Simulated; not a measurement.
## How SrCa stores the work of compression

Method: DFT PBE, scalar-relativistic, plane waves, PAW. Settings: 420 eV cutoff, 12×12×12 k-mesh, Gaussian smearing of 0.10 eV, no spin polarisation.

Reference structure (relaxed):

```yaml
crystal:
  lattice:
    - [2.04754, 1.18215, 6.64804]
    - [-2.04754, 1.18215, 6.64804]
    - [0.00000, -2.36430, 6.64804]
  atoms:
    - { symbol: Sr, position: [0.50000, 0.50000, 0.50000] }
    - { symbol: Ca, position: [0.00000, 0.00000, 0.00000] }
```

Cell and atoms were relaxed at each target pressure within the start's symmetry (R-3m), at zero temperature; other phases can be more stable under pressure. H = E + PV with P the target; E is the free energy at the smearing used, whose derivative the pressure is, per atom and counted from zero pressure. The mesh named is that at zero pressure; some other pressures ran on another.

```csv
P (GPa),V (Å³/atom),E − E0 (meV),H − H0 (meV)
0,48.275,0.0,0.0
1,45.122,9.8,291.4
4,39.131,98.9,1075.8
12,31.305,465.2,2809.9
25,24.783,1191.2,5058.3
50,18.633,2571.1,8385.8
90,14.127,4460.1,12395.5
```

Q: Thermodynamics gives dH/dP = V along a relaxed path. Integrate V over P by the trapezoid rule and compare with the computed enthalpies.

A: With 1 eV/Å³ = 160.22 GPa, each step adds the mean volume times ΔP / 160.22:
| P (GPa) | ∫V dP (meV) | H − H0 (meV) | difference (meV) |
| --- | --- | --- | --- |
| 1 | 291.5 | 291.4 | 0.1 |
| 4 | 1080.3 | 1075.8 | 4.5 |
| 12 | 2838.8 | 2809.9 | 28.9 |
| 25 | 5114.2 | 5058.3 | 56.0 |
| 50 | 8501.5 | 8385.8 | 115.7 |
| 90 | 12590.8 | 12395.5 | 195.3 |

V(P) curves upward, so the trapezoid rule runs high; integrating a smooth curve through the same points puts that excess at about 192.9 meV at 90 GPa, against the 195.3 meV found. What is left comes from the shape of V(P) between points this far apart, and from the mesh, the smearing and the stress tolerance.

Q: At 90 GPa, how much of the enthalpy change is stored energy and how much is the PV term?

A: E rises by 4460 meV/atom and PV is 90 × 14.127 / 160.22 = 7935 meV/atom, so PV makes 64 % of ΔH. So between rival structures at high pressure a small difference in volume can outweigh the difference in energy: 1 % of this volume is worth 79.4 meV/atom at this pressure.

Q: What bulk modulus do the lowest pressures give?

A: From the pressures that the runs reached, -0.96 GPa (52.318 Å³) and 1.03 GPa (45.122 Å³), B = −ΔP/Δln V = 1.99 / 0.1480 = 13 GPa, a mean over that range.

Timing: 8 of the runs behind this (inputs of 2 atoms) took 20 to 53 s of wall time each (median 26 s), on one thread (processor not recorded). Among them: PBE cell relaxation, 53 s. The program was a development build.
